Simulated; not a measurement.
CuI:

```
I Cu
1.0
     3.73317   -3.71109    0.00000
     3.73317    3.71109    0.00000
     0.00000    0.00000    4.30700
I Cu
2 2
Direct
  0.22996 0.77004 0.25000
  0.77004 0.22996 0.75000
  0.57956 0.42044 0.25000
  0.42044 0.57956 0.75000
```

Measurements of this composition are mostly on another form, of space group No. 216.

```yaml
Program: an electronic-structure code
Task: single point
Functional: PBE
Potentials_or_basis: built-in PAW
Cutoff: "420 eV (not typed: the program's choice for these potentials)"
k_mesh: 5 × 5 × 6
Occupations: fermi-dirac, width 0.05 eV
Spin: no spin polarisation
```

On this cell: pressure 1.3 GPa; largest force 0.138 eV/Å; band gap on the k mesh 1.02 eV, direct.

The same run follows on a disturbed copy (atoms moved at random, drawn with an rms of 0.05 Å):

```
I Cu
1.0
     3.73317   -3.71109    0.00000
     3.73317    3.71109    0.00000
     0.00000    0.00000    4.30700
I Cu
2 2
Direct
  0.21653 0.77588 0.24909
  0.77060 0.24043 0.75004
  0.58595 0.41625 0.24138
  0.41143 0.58910 0.76058
```

Problem. What does the disturbed cell give?

Solution. The energy moves by +7.0 meV/atom; pressure 0.9 GPa; largest force 0.532 eV/Å; band gap on the k mesh 0.92 eV, direct.

Forces on the atoms (eV/Å):
```
I    0.048 -0.137  0.210
I   -0.044 -0.162 -0.232
Cu   0.000  0.295  0.443
Cu  -0.004  0.004 -0.421
```

Stress tensor (GPa, compression positive):
```
 0.87  0.02 -0.01
 0.02  0.56  0.42
-0.01  0.42  1.35
```

Caveats: odd divisions of the mesh miss points on the zone boundary, where band edges often lie, so the gap on the mesh can be too wide; spin-orbit coupling is left out, which moves the levels of the heavy elements.

A k mesh can miss the band edges.

Timing: of two timed runs behind this (PBE single point; inputs of 4 atoms), the shorter took 5.7 s of wall time and the longer 21 s, on 2 threads of Arm Neoverse V1. Launch command: `dft run input.yaml --threads 2 --pin off --max-ram 5120MiB --backend cpu --events-out ev --progress --plain --runs-dir out`. The hosts were shared with other jobs. The program was a development build.
